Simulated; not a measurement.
Density of states of MgPd (Pm-3m, a = 3.141 Å, b = 3.141 Å, c = 3.141 Å, α = 90.00°, β = 90.00°, γ = 90.00°), in states per eV and primitive cell, averaged over bins of 0.5 eV. Computed with DFT PBEsol, scalar-relativistic, plane waves, PAW.

Settings: cutoff 420 eV, Γ-centred mesh 14×14×14 on the computed 2-atom cell, Gaussian smearing of 0.10 eV; no spin polarisation.

The cell is relaxed at this level. The states (both spins) are summed by tetrahedra on a 21×21×21 mesh at the self-consistent density. Energies are bin centres; the table starts no lower than −8 eV and ends at 6 eV, or lower where the solved bands end.

It is a metal at this level.

```
E − E_F (eV) total Pd 4d Mg 3s
       -7.50   0.08   0.00   0.08
       -7.00   0.17   0.00   0.15
       -6.50   0.24   0.01   0.21
       -6.00   0.32   0.03   0.26
       -5.50   0.45   0.09   0.30
       -5.00   1.03   0.53   0.39
       -4.50   1.74   1.32   0.34
       -4.00   3.34   3.07   0.11
       -3.50   3.66   3.42   0.09
       -3.00   3.68   3.56   0.04
       -2.50   4.85   4.58   0.16
       -2.00   2.26   1.94   0.21
       -1.50   0.92   0.61   0.20
       -1.00   0.40   0.11   0.16
       -0.50   0.33   0.06   0.09
        0.00   0.87   0.19   0.07
        0.50   0.69   0.10   0.06
        1.00   0.61   0.07   0.05
        1.50   0.55   0.04   0.04
        2.00   0.49   0.03   0.02
        2.50   0.42   0.02   0.01
        3.00   0.44   0.02   0.01
        3.50   0.44   0.01   0.01
        4.00   0.53   0.01   0.03
        4.50   0.67   0.02   0.04
        5.00   0.62   0.01   0.02
        5.50   0.65   0.02   0.11
```

The columns after the total are the Löwdin projections on the occupied valence shells of the potentials. The rest of the total lies in shells that are empty in the free atom, which aren't projected, and between the atoms.

Cost: 1 run of about 0.29 core-minutes, on Arm Neoverse V1 (shared hosts).